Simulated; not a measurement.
TaSeS:

```
Ta Se S
1.0
     3.43333    0.00000    0.00000
    -1.71666    2.97335    0.00000
     0.00000    0.00000    6.39995
Ta Se S
1 1 1
Cartesian
  0.0000 0.0000 0.0678
  1.7167 0.9911 4.7610
  0.0000 1.9822 1.5712
```

The cell comes from a database or a generator and needn't be the stable form of this composition.

Base run:

```yaml
Program: an electronic-structure code
Functional: PBEsol
Potentials_or_basis: built-in PAW
Cutoff: "420 eV (not typed: the program's choice for these potentials)"
k_mesh: 9 × 9 × 4
Occupations: fermi-dirac, width 0.05 eV
Spin: no spin polarisation
Hubbard_terms: Ta d U = 8 eV
```

Its results: band gap on the k mesh none (metal or under the smearing width); pressure 0.2 GPa; largest force 0.327 eV/Å.

Problem. The run is repeated on the same cell with these changes: hubbard terms from Ta d U = 8 eV to Ta d U = 3 eV. What comes out?

Solution. Band gap on the k mesh none (metal or under the smearing width); pressure -3.1 GPa; largest force 0.377 eV/Å.

Caveats: spin-orbit coupling is left out, which moves the levels of the heavy elements; this functional lacks dispersion, which binds the layers, so the pressure and a relaxed spacing across them are unreliable; U without spin polarisation on a metal has little footing; the PAW data sets come from PBE, with cores solved anew for the run's functional, which leaves a small shift of forces and pressure.

Two timed runs behind this (PBEsol+U band structure; inputs of 3 atoms) took 24 s of wall time each, on 2 threads of Intel Xeon at 2.5 GHz (Skylake/Cascade Lake). Launch command: `dft run input.yaml --threads 2 --pin off --max-ram 5632MiB --backend cpu --events-out ev --progress --plain --runs-dir out`. The hosts were shared, and the program was a development build.
